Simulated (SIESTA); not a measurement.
The system is Ta2O5.

```
Ta O
1.0
    -2.65173    2.65173    4.79352
     2.65173   -2.65173    4.79352
     2.65173    2.65173   -4.79352
Ta O
2 5
Direct
  0.80191 0.80191 0.00000
  0.19809 0.19809 0.00000
  0.50000 0.50000 0.50000
  0.00000 0.00000 0.50000
  0.00000 0.50000 0.00000
  0.50000 0.00000 0.00000
  0.00000 0.00000 0.00000
```

The cell comes from a database or a generator and needn't be the stable form of this composition.

```yaml
Program: SIESTA 5.4.2
Task: single point
Functional: PBEsol
Potentials_or_basis: PseudoDojo 0.4 standard (PBEsol files)
Basis: DZP (energy shift 0.003 Ry; two zetas on semicore shells)
Grid_cutoff: 800 Ry
Energy_shift: 0.003 Ry
k_mesh: 7 × 7 × 7
Occupations: fermi-dirac, width 0.05 eV
Spin: no spin polarisation
```

On this cell: pressure -2.0 GPa; largest force 0.108 eV/Å; band gap on the k mesh 1.37 eV, direct.

The same run follows on a disturbed copy (atoms moved at random, drawn with an rms of 0.05 Å):

```
Ta O
1.0
    -2.65173    2.65173    4.79352
     2.65173   -2.65173    4.79352
     2.65173    2.65173   -4.79352
Ta O
2 5
Direct
  0.80465 0.80473 0.00538
  0.19609 0.20374 0.00339
  0.49346 0.49250 0.48031
  0.99651 0.00670 0.50571
  0.99489 0.49349 0.99236
  0.48521 0.98742 0.98068
  0.99483 0.01088 0.00395
```

**Question.** What changes?

**Answer.** The energy moves by +18.2 meV/atom; pressure -1.6 GPa; largest force 1.991 eV/Å; band gap on the k mesh 1.47 eV, direct.

Forces on the atoms (eV/Å):
```
Ta   0.398 -0.622 -0.147
Ta  -0.807  0.382 -0.556
O    1.258  1.448  0.532
O   -1.231 -1.068  0.589
O    1.175 -1.143  0.390
O   -0.773  0.850  0.229
O   -0.020  0.151 -1.037
```

Stress tensor (GPa, compression positive):
```
-1.71  0.59  0.58
 0.59 -1.67 -0.35
 0.58 -0.35 -1.27
```

Caveats: short orbitals over semicore shells can move pressures by several GPa; spin-orbit coupling is left out, which moves the levels of the heavy elements; an odd mesh through Γ misses points on the zone boundary, where band edges often lie; the basis of atomic orbitals isn't converged, which shifts pressures, moduli and gaps.

Of two timed runs behind this (PBEsol single point; inputs of 7 atoms), the shorter took 88 s of wall time and the longer 94 s, on one thread of Arm Neoverse V1. Launch command: `siesta Ta2O5.fdf > Ta2O5.out 2>&1`. The hosts were shared with other jobs, which can slow a run.
